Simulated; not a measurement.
H2S on a (001) slab of MoS2 (R3m (No. 160)), 3 planes, outer planes S (top) and S (bottom), 1 a cell of 34.4 Å², relaxed and still whole (its atoms last):

```yaml
crystal:
  lattice:
    - [6.30590, 0.00000, 0.00000]
    - [-3.15295, 5.46107, 0.00000]
    - [0.00000, 0.00000, 23.15363]
  atoms:
    - { symbol: S, position: [0.66667, 0.33333, 0.34552] }
    - { symbol: S, position: [0.66667, 0.83333, 0.34552] }
    - { symbol: S, position: [0.16667, 0.33333, 0.34552] }
    - { symbol: S, position: [0.16667, 0.83333, 0.34552] }
    - { symbol: Mo, position: [0.33356, 0.16678, 0.41335] }
    - { symbol: Mo, position: [0.33313, 0.66648, 0.41326] }
    - { symbol: Mo, position: [0.83342, 0.16701, 0.41329] }
    - { symbol: Mo, position: [0.83327, 0.66636, 0.41305] }
    - { symbol: S, position: [0.66717, 0.33410, 0.48097] }
    - { symbol: S, position: [0.66703, 0.83306, 0.48082] }
    - { symbol: S, position: [0.16671, 0.33333, 0.48112] }
    - { symbol: S, position: [0.16574, 0.83276, 0.48083] }
    - { symbol: S, position: [0.41497, 0.99404, 0.61965] }
    - { symbol: H, position: [0.62169, 0.12615, 0.65096] }
    - { symbol: H, position: [0.52291, 0.89595, 0.58715] }
```

Level of theory: DFT PBE+D3(BJ), scalar-relativistic, plane waves, PAW. Settings: cutoff 420 eV, Γ-centred mesh 3×3×1 on the computed 15-atom cell, Gaussian smearing of 0.05 eV; no spin polarisation. A dipole correction removes the field between periodic images along c.

It binds with 0.23 eV a molecule against the clean slab and the free molecule (no zero-point or thermal terms); its shortest contact is H–S 2.72 Å. Take first-order desorption with no barrier to adsorption, no reaction on the face and an assumed prefactor of 10^13 s⁻¹.

Task: How long does a molecule stay at 473 K?

Result: τ = ν⁻¹·exp(E/k_BT) with k_BT = 0.0408 eV: E/k_BT = 5.6, so τ ≈ 3×10^-11 s. At about one hit a site a second (10⁻⁶ mbar) the coverage is near τ × 1 s⁻¹, so a layer needs more than atmospheric pressure.

Task: Where does its peak lie in a desorption experiment heated at 5 K/s?

Result: The peak obeys E/(k_B·T_p²) = (ν/β)·exp(−E/k_BT_p). Solving gives T_p ≈ 91 K (E/k_BT_p = 29.4). An error of 0.1 eV in E moves it by about 39 K, and larger molecules have larger prefactors, which lowers it.

Task: Is this physisorption or chemisorption?

Result: The tightest contact, S–S 3.50 Å, is 1.67 times the sum of covalent radii, and deformation and lateral interaction add up to -0.02 eV; under 0.01 e cross the plane between them. This is physisorption.

Wall times, where recorded: PBE+D3(BJ) single point (3 runs, 3 to 15 atoms), 1.6 to 9.5 s each on 4 threads; PBE+D3(BJ) cell relaxation (3 atoms), 31 s on one thread; PBE+D3(BJ) relaxation (5 runs, 3 to 15 atoms), 11 s to 3.2 min each on 1 to 4 threads. They ran on various Arm Neoverse and Intel Xeon processors (where recorded). Launch command of the longest: `dft run input.yaml --threads 4 --pin off --max-ram 10240MiB --backend cpu --events-out ev --progress --plain --runs-dir out`. Each time covers all that its run computed. Some hosts were shared, and the program was a development build.
